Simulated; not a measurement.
Cu3N:

```
Cu N
1.0
     3.80700    0.00000    0.00000
     0.00000    3.80700    0.00000
     0.00000    0.00000    3.80700
Cu N
3 1
Direct
  0.00000 0.00000 0.50000
  0.00000 0.50000 0.00000
  0.50000 0.00000 0.00000
  0.00000 0.00000 0.00000
```

- Program: an electronic-structure code
- Task: relaxation of cell and atoms
- Functional: revPBE
- Dispersion: D3(BJ)
- Potentials or basis: built-in PAW
- Cutoff: 420 eV (not typed: the program's choice for these potentials)
- k mesh: 7 × 7 × 7
- Occupations: fermi-dirac, width 0.05 eV
- Spin: no spin polarisation

At the start: volume 13.79 Å³/atom.

Task: Where does the relaxation end?

Result: It ends after 5 steps and the volume is 13.37 Å³/atom (-3.1 %); space group Pm-3m (No. 221, to 0.05 Å).

The path:
```
step  energy change (eV)  largest force (eV/Å)  volume (Å³)
   1              0.0000                0.0000        55.18
   2             -0.0146                0.0000        54.46
   3             -0.0231                0.0000        53.42
   4             -0.0231                0.0000        53.48
   5             -0.0207                0.0000        53.48
```

Final structure:
```
Cu N
1.0
     3.76765    0.00000    0.00000
     0.00000    3.76765    0.00000
     0.00000    0.00000    3.76765
Cu N
3 1
Direct
  0.00000 0.00000 0.50000
  0.00000 0.50000 0.00000
  0.50000 0.00000 0.00000
  0.00000 0.00000 0.00000
```

Caveat: the plane-wave basis is chosen anew once the cell has moved, so the energies of steps on either side of that aren't comparable; the PAW data sets come from PBE, with cores solved anew for the run's functional, which leaves a small shift of forces and pressure.

Cost: the revPBE+D3(BJ) cell relaxation behind this (4 atoms in its input) took 20 s of wall time on 2 threads of Intel Xeon at 2.5 GHz (Skylake/Cascade Lake), with a peak memory of 0.38 GiB. Command: `dft run input.yaml --threads 2 --pin off --max-ram 5632MiB --backend cpu --events-out ev --progress --plain --runs-dir out`. The host was shared with other jobs. The program was a development build.
